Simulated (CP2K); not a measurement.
# How the settings of CP2K move a run on NaHF₂

Simulated with CP2K 2026.2. This is a test of settings. The cell began as a measured structure and was relaxed with r2SCAN+rVV10 in plane waves (unnamed code). All runs are without spin polarisation.

Space group R-3m (No. 166), trigonal; conventional cell a = 3.395 Å, c = 13.708 Å, 11.41 Å³ an atom. Na is surrounded by 6 F at 2.27 Å; H is surrounded by 2 F at 1.13 Å; F is surrounded by 1 H at 1.13 Å and 3 Na at 2.27 Å.

The base run uses PBE in the SZV-MOLOPT-SR basis.

```
&GLOBAL
 PROJECT run
 RUN_TYPE ENERGY_FORCE
 PRINT_LEVEL LOW
&END GLOBAL
&FORCE_EVAL
 METHOD QS
 STRESS_TENSOR ANALYTICAL
 &DFT
  BASIS_SET_FILE_NAME BASIS_MOLOPT
  POTENTIAL_FILE_NAME GTH_POTENTIALS
  &QS
   EXTRAPOLATION USE_GUESS
  &END QS
  &MGRID
   CUTOFF 700
   REL_CUTOFF 50
  &END MGRID
  &XC
   &XC_FUNCTIONAL PBE
   &END XC_FUNCTIONAL
  &END XC
  &KPOINTS
   SCHEME MONKHORST-PACK 5 5 5
   SYMMETRY F
   FULL_GRID F
  &END KPOINTS
  &SCF
   ADDED_MOS 10
   EPS_SCF 1e-6
   MAX_SCF 80
   &DIAGONALIZATION
   &END DIAGONALIZATION
   &MIXING
    METHOD BROYDEN_MIXING
    ALPHA 0.3
   &END MIXING
   &SMEAR
    METHOD FERMI_DIRAC
    ELECTRONIC_TEMPERATURE [K] 232
   &END SMEAR
   &PRINT
    &ITERATION_INFO
    &END ITERATION_INFO
   &END PRINT
  &END SCF
  &PRINT
   &BAND_STRUCTURE
    FILE_NAME bands.bs
    ADDED_MOS 6
    &KPOINT_SET
     UNITS B_VECTOR
     SPECIAL_POINT 0.00000000 0.00000000 0.00000000
     NPOINTS 0
    &END KPOINT_SET
    &KPOINT_SET
     UNITS B_VECTOR
     SPECIAL_POINT 0.50000000 0.50000000 0.50000000
     NPOINTS 0
    &END KPOINT_SET
    &KPOINT_SET
     UNITS B_VECTOR
     SPECIAL_POINT 0.80265513 0.19734487 0.50000000
     NPOINTS 0
    &END KPOINT_SET
    &KPOINT_SET
     UNITS B_VECTOR
     SPECIAL_POINT 0.50000000 -0.19734487 0.19734487
     NPOINTS 0
    &END KPOINT_SET
    &KPOINT_SET
     UNITS B_VECTOR
     SPECIAL_POINT 0.50000000 0.00000000 0.00000000
     NPOINTS 0
    &END KPOINT_SET
    &KPOINT_SET
     UNITS B_VECTOR
     SPECIAL_POINT 0.34867243 -0.34867243 0.00000000
     NPOINTS 0
    &END KPOINT_SET
    &KPOINT_SET
     UNITS B_VECTOR
     SPECIAL_POINT 0.65132757 0.00000000 0.34867243
     NPOINTS 0
    &END KPOINT_SET
    &KPOINT_SET
     UNITS B_VECTOR
     SPECIAL_POINT 0.50000000 0.00000000 0.50000000
     NPOINTS 0
    &END KPOINT_SET
   &END BAND_STRUCTURE
  &END PRINT
 &END DFT
 &SUBSYS
  &CELL
   A 4.97201477 0.00000000 0.00000000
   B 3.81262969 3.19136111 0.00000000
   C 3.81262969 1.38508487 2.87512185
  &END CELL
  &COORD
   SCALED
   Na 0.00000000 0.00000000 0.00000000
   H 0.50000000 0.50000000 0.50000000
   F 0.41723893 0.41723893 0.41723893
   F 0.58276107 0.58276107 0.58276107
  &END COORD
  &KIND Na
   BASIS_SET SZV-MOLOPT-SR-GTH
   POTENTIAL GTH-PBE
  &END KIND
  &KIND H
   BASIS_SET SZV-MOLOPT-SR-GTH
   POTENTIAL GTH-PBE
  &END KIND
  &KIND F
   BASIS_SET SZV-MOLOPT-SR-GTH
   POTENTIAL GTH-PBE
  &END KIND
 &END SUBSYS
 &PRINT
  &STRESS_TENSOR
  &END STRESS_TENSOR
  &FORCES
  &END FORCES
 &END PRINT
&END FORCE_EVAL
```

Command: `cp2k.psmp -i run.inp`. It took 12 s on 2 threads of Arm Neoverse V1 (shared host), peak memory 0.42 GiB.

It converged with a gap of 5.73 eV and a pressure of 7.11 GPa (positive in compression). Pressures on CP2K's grid carry noise of some tenths of a GPa.

Each further run moved one setting: XC_FUNCTIONAL (functional, with the PBE potentials kept); EPS_SCF (SCF threshold); REL_CUTOFF (grid cutoff relative to the Gaussians, in Ry); ALPHA (mixing weight); ELECTRONIC_TEMPERATURE (smearing temperature in K). Changes are from the base run, which isn't itself converged in every setting; energies of another Hamiltonian, functional, basis or charge aren't compared, and those at a high electronic temperature are mostly its entropy term. CP2K's gap is over the listed points.

```tsv
setting	how it ended	gap change (eV)	energy change (meV/atom)	pressure change (GPa)	time (s)
XC_FUNCTIONAL = BP	converged	0.09	–	0.65	11
EPS_SCF = 1e-9	converged	0.00	0.0	0.00	19
REL_CUTOFF = 80	converged	0.00	0.0	0.00	14
ALPHA = 0.05	converged	0.00	0.0	0.00	14
ELECTRONIC_TEMPERATURE = 3000	converged	0.00	0.0	0.00	12
REL_CUTOFF = 10 (poor on purpose)	converged	-0.97	-1917.0	48.54	9.3
```

EPS_SCF = 1e-9 changes nothing that matters here. REL_CUTOFF = 80 changes nothing that matters here. ALPHA = 0.05 changes nothing that matters here. ELECTRONIC_TEMPERATURE = 3000 changes nothing that matters here.
